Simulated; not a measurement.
Clean, relaxed (001) surface of Si₂Mo, space group I4/mmm (No. 139) (top face towards +c; atoms held fixed, by place in the list: 1, 2, 3):

```yaml
crystal:
  lattice:
    - [3.19007, 0.00000, 0.00000]
    - [0.00000, 3.19007, 0.00000]
    - [0.00000, 0.00000, 23.49082]
  atoms:
    - { symbol: Si, position: [0.00000, 0.00000, 0.36184] }
    - { symbol: Mo, position: [0.50000, 0.50000, 0.41676] }
    - { symbol: Si, position: [0.00000, 0.00000, 0.47168] }
    - { symbol: Si, position: [0.50000, 0.50000, 0.52523] }
    - { symbol: Mo, position: [0.00000, 0.00000, 0.58079] }
    - { symbol: Si, position: [0.50000, 0.50000, 0.63164] }
```

Method: DFT PBEsol, scalar-relativistic, plane waves, PAW. Cutoff 420 eV; k points 9×9×1 on the computed 6-atom cell (Γ-centred); Gaussian smearing, width 0.10 eV; no spin polarisation. A dipole correction removes the field between periodic images along c.

B (atom) is put at the top (Si) at (0.50, 0.50) site, one adsorbate per 10.2 Å², and relaxed. E_ads counts from the clean slab and the free adsorbate (spin-polarised where it has unpaired electrons); negative means bound. Heights count from the highest slab atom after relaxation. Bonded neighbours lie within 1.25 times the sum of covalent radii (1.35 for H) and, on that scale, within 12 % of the closest. With the adsorbate the cell is lengthened along c to keep the vacuum.

(1) How strongly does it bind, and where does its anchoring atom end?

(2) How high does its anchoring atom sit over the highest slab atom, and what is the shortest contact with the surface?

(3) The clean face has a work function of 4.47 eV. How does the adsorbate change it?

Each end is the local minimum or symmetric point that its start leads to. The slab is only 6.5 Å thick, so the energies aren't converged with thickness.

For at least one of the starts the bottom face's work function also shifts by over 0.1 eV: the slab is too thin to screen the adsorbate, so the work functions aren't converged with thickness.

The adsorbed runs have no spin polarisation, so weakly bound open-shell ends lie too high.

Results:

(1) -3.02 eV; at (0.50, 0.50), 1 bonded neighbour (Si).

(2) 2.00 Å; B–Si 2.00 Å.

(3) By +2.07 eV.

Wall time of the runs, where recorded: PBEsol relaxation (4 runs, 6 to 7 atoms), 18 to 59 s each on 1 to 2 threads; PBEsol single point, 2.8 min on one thread; PBEsol cell relaxation (3 atoms), 3.2 min on one thread. They ran on various Arm Neoverse and Intel Xeon processors (where recorded). Launch command of the longest: `dft run input.yaml --threads 1 --pin off --max-ram 2560MiB --backend cpu --events-out ev --progress --plain --runs-dir out`. The times give a sense of scale, and aren't a controlled comparison. Some hosts were shared, and the program was a development build.
